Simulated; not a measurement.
**Magnetic orders of CrAgS₂**

Method: DFT PBE, scalar-relativistic, plane waves, PAW.

```
Cr Ag S
1.0
     1.74870    1.00961    6.82700
    -1.74870    1.00961    6.82700
     0.00000   -2.01922    6.82700
Cr Ag S
1 1 2
Direct
  0.00000 0.00000 0.00000
  0.15600 0.15600 0.15600
  0.27130 0.27130 0.27130
  0.73410 0.73410 0.73410
```

| Item | Value |
| --- | --- |
| plane-wave cutoff | 420 eV |
| Γ-centred k-mesh | 12×12×12 |
| occupation rule | Gaussian smearing, 0.02 eV |
| list of starting moments (μB, in atom order) | 3 0 0 0 |
| check for lower electronic states after the SCF | on |

Each order was relaxed in cell and atoms. Site moments are spin moments in atom-centred spheres that scale with the neighbour distance. The states are those that the runs reached from these starts; a lower one can exist. No antiferromagnetic start is among these.

Q: Starts tried: no spin; ferromagnetic. Which state comes out lowest, and what are the moments?

A: The lowest state is ferromagnetic, reached from the start “ferromagnetic”, with site moments (μB) Cr +2.67, S -0.06.

| start | ends | energy above lowest (meV/atom) | site moments (μB) | gap on mesh (eV) | volume (Å³/atom) |
| --- | --- | --- | --- | --- | --- |
| no spin | non-magnetic | 220 | none over 0.05 | metal | 16.42 |
| ferromagnetic | ferromagnetic | 0.00 | Cr +2.67, S -0.06 | 0.81 | 18.45 |

Cost: 2 runs of about 18 core-minutes in all, on Arm Neoverse V1 (shared hosts).